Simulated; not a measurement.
**LaHg: energy and pressure over a range of volumes**

The task here is to estimate one member of a computed series from the others.

Program: an electronic-structure code. Level of theory: DFT PBE, scalar-relativistic. These are calculated values, not measurements.

## The system as given

It takes space group Pm-3m (No. 221, cubic). Conventional cell: a = 3.837 Å, b = 3.837 Å, c = 3.837 Å, α = 90.00°, β = 90.00°, γ = 90.00°. Around La (site symmetry m-3m) lie 8 Hg at 3.32 Å. Hg (site symmetry m-3m) is surrounded by 8 La at 3.32 Å.

Coordinates:

```
CELL_PARAMETERS angstrom
3.83700 0.00000 0.00000
0.00000 3.83700 0.00000
0.00000 0.00000 3.83700
ATOMIC_POSITIONS crystal
La 0.50000 0.50000 0.50000
Hg 0.00000 0.00000 0.00000
```

The structure is an experimental refinement, used without relaxation.

Atoms are numbered in the order of the input: La1, Hg2.

Set-up of the first run:

The input, input.yaml:

```yaml
crystal:
  lattice:
    - [3.7593382122, 0.0, 0.0]
    - [0.0, 3.7593382122, 0.0]
    - [0.0, 0.0, 3.7593382122]
  atoms:
    - { symbol: La, position: [0.5, 0.5, 0.5] }
    - { symbol: Hg, position: [0.0, 0.0, 0.0] }
kpoints:
  mp_grid: { grid: [11, 11, 11] }
scf:
  occupations: { method: fermi_dirac, width: 0.08 }
hamiltonian:
  xc: pbe
  pseudopotentials: { kind: all_electron, lapw: { basis_error: 0.001 } }
output:
  forces: true
  stress: true
  eigenvalues: true
```

Command:

```
$ dft run input.yaml --threads 1 --pin off --max-ram 2048MiB --backend cpu --events-out ev --progress --plain --runs-dir out
```

Steps of the session up to this table: Volume × 0.9405, LAPW; Volume × 0.9405, PAW; Volume × 0.9405, crystal datasets; Volume × 0.98, LAPW; Volume × 0.98, PAW; Volume × 1.02, LAPW; Volume × 1.02, PAW; Volume × 1.06, LAPW; Volume × 1.06, PAW; Volume × 1.06, crystal datasets.

One of the session's tables, all rows but one given; the rest of the session is left out.

| method | volume (Å³/atom) | pressure (GPa) |
| --- | --- | --- |
| LAPW | 26.565 | 8.04 |
| LAPW | 27.680 | 4.90 |
| LAPW | 28.245 | 3.53 |
| LAPW | 28.810 | 2.31 |
| LAPW | 29.940 | 0.19 |
| PAW | 26.565 | 8.02 |
| PAW | 27.680 | 4.88 |
| PAW | 28.245 | 3.52 |
| PAW | 28.810 | 2.29 |
| PAW | 29.940 | 0.18 |
| crystal datasets | 26.565 | 8.04 |
| crystal datasets | 28.245 | ? |
| crystal datasets | 29.940 | 0.19 |

**Question.** Estimate the row for crystal datasets, 28.245.

As computed: pressure (GPa): 3.54. In the column «pressure (GPa)» it lies between LAPW, 28.245 (3.53) and PAW, 27.680 (4.88).

To keep in mind: Warnings in the runs' records: gradients without spin orbit, crystal datasets made.

Cost: 13 timed runs behind this (inputs of 2 atoms) took 3.3 to 15 s of wall time each (median 9.3 s), on one thread of Intel Xeon 6975P-C (Granite Rapids). The hosts were shared, so the times are rough. The program was a development build.
